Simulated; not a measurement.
The system is Si.

```xyz
4
Lattice="-3.3254 3.3254 1.9224 3.3254 -3.3254 1.9224 3.3254 3.3254 -1.9224" Properties=species:S:1:pos:R:3 pbc="T T T"
Si   -2.1363    2.1363    1.9224
Si    2.1363   -2.1363    1.9224
Si    2.1363    2.1363    1.9224
Si    1.1892    1.1892    0.0000
```

This isn't the form of Si at room conditions, which is diamond.

Base run:

```yaml
Program: an electronic-structure code
Functional: HSE06
Potentials_or_basis: built-in PAW
Cutoff: "420 eV (not typed: the program's choice for these potentials)"
k_mesh: 6 × 6 × 6
Occupations: fermi-dirac, width 0.05 eV
Spin: no spin polarisation
```

Its results: band gap on the k mesh 0.79 eV, indirect (least direct gap 0.94 eV); pressure 0.0 GPa; largest force 0.023 eV/Å.

Q: The run is repeated on the same cell with these changes: functional from HSE06 to PBE0. What comes out?

A: Band gap on the k mesh 1.43 eV, indirect (least direct gap 1.59 eV); pressure -0.2 GPa; largest force 0.028 eV/Å.

Caveats: the PAW data sets come from PBE, with cores solved anew for the run's functional, which leaves a small shift of forces and pressure; the thresholds are loose for stress.

Wall-clock times with 4 atoms in the input: PBE0 single point, 22 s; HSE06 band structure, 81 s. They ran on one NVIDIA H100 GPU, with 2 threads of AMD EPYC 7R13 (Zen 3). Each time covers all that its run computed. The hosts were shared, and the program was a development build.
